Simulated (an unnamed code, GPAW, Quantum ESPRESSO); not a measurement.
## One calculation of TiAu, 4 ways

```
Au Ti
1.0
     2.98648    0.00000    0.00000
    -1.49324    2.58636    0.00000
     0.00000    0.00000    4.55402
Au Ti
1 1
Direct
  0.33333 0.66667 0.50000
  0.00000 0.00000 0.00000
```

Measurements of this composition are mostly on another form, of space group No. 51.

Alike in all runs: task band structure; functional PBEsol; k mesh 10 × 10 × 6; occupations fermi-dirac, width 0.05 eV; no spin polarisation; no spin-orbit coupling. Pressure is positive in compression and, in plane waves, holds the error of the finite cutoff.

| program and potentials | plane-wave cutoff (eV) | notes | pressure (GPa) |
| --- | --- | --- | --- |
| Quantum ESPRESSO, PseudoDojo 0.4.1 SR PBEsol standard | 1143 | 15.5 valence electrons an atom on average | -7.35 |
| Quantum ESPRESSO, GBRV 1.5 PBEsol | 612 | 11.5 valence electrons an atom on average | -7.50 |
| GPAW, PAW data sets generated for this functional | 600 | 11.5 valence electrons an atom on average; this data set often lies off other programs | -6.61 |
| unnamed code, all-electron LAPW, scalar-relativistic | - | - | -7.28 |

The pressure spans -7.50 (Quantum ESPRESSO, GBRV 1.5 PBEsol) to -6.61 GPa (GPAW, PAW data sets generated for this functional), with all-electron results at -7.28.

Differences between rows come from potentials, basis sets and numerical settings, since the functional is the same but for its coding. Runs on potential files found faulty are left out.

All four runs give a negative pressure, so the cell is stretched relative to the PBEsol equilibrium of this structure and would contract on relaxation. The sign is far more secure than the differences between programs. A likely origin is a lattice relaxed with a functional that binds less tightly, such as PBE; PBEsol weakens the gradient enhancement of exchange and typically shortens metallic bonds.

The two Quantum ESPRESSO results lie close to the all-electron value, and GPAW departs most. The number of valence electrons alone cannot explain this, because GBRV and GPAW treat equally many yet fall on opposite sides of the all-electron result.

The structure is an ordered hexagonal packing with alternating Ti and Au layers. The orthorhombic form usually measured is a related packing with more Ti–Au contacts, which should favour it, given the strong d-band bonding between an early and a late transition metal. The pressures themselves neither rank the two forms nor show whether the contraction would be mainly within the layers or between them.

Wall time with 2 atoms in the input: PBEsol band structure in the unnamed code, 22 s on one thread. The hosts were shared, so the times are rough. The unnamed code was a development build. The version of Quantum ESPRESSO was 7.5.
